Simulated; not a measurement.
Wires are cut from relaxed bulk ZrN (Fm-3m, 12.13 Å³/atom, gap on the mesh 0.00 eV); atoms and period are relaxed, and energies count from that bulk.

Computed with DFT PBE, scalar-relativistic, plane waves, PAW.

Cutoff 420 eV, Gaussian smearing of 0.05 eV, energies at zero smearing, symmetry of each start kept, no spin polarisation.

```tsv
start	atoms	k mesh	excess energy (eV per host atom)	line energy (eV/Å)	period (Å)	gap on the mesh (eV)
[111] wire, 16 host atoms a period	16	1×1×7	1.681	3.328	8.081	0.16
[111] wire, 26 host atoms a period	26	1×1×7	1.468	4.890	7.805	0
```

The gap is read on a mesh, which can miss the band edges, so it can be too wide. Spin polarisation was left out, and a magnetic state may lie lower.

Gaps under about 0.2 eV rest on few k points and may close between them. Each run keeps its start's symmetry and one magnetic start, so lower states can exist.

Cost: 2 runs of about 28 core-minutes in all, on Arm Neoverse V2 (shared hosts).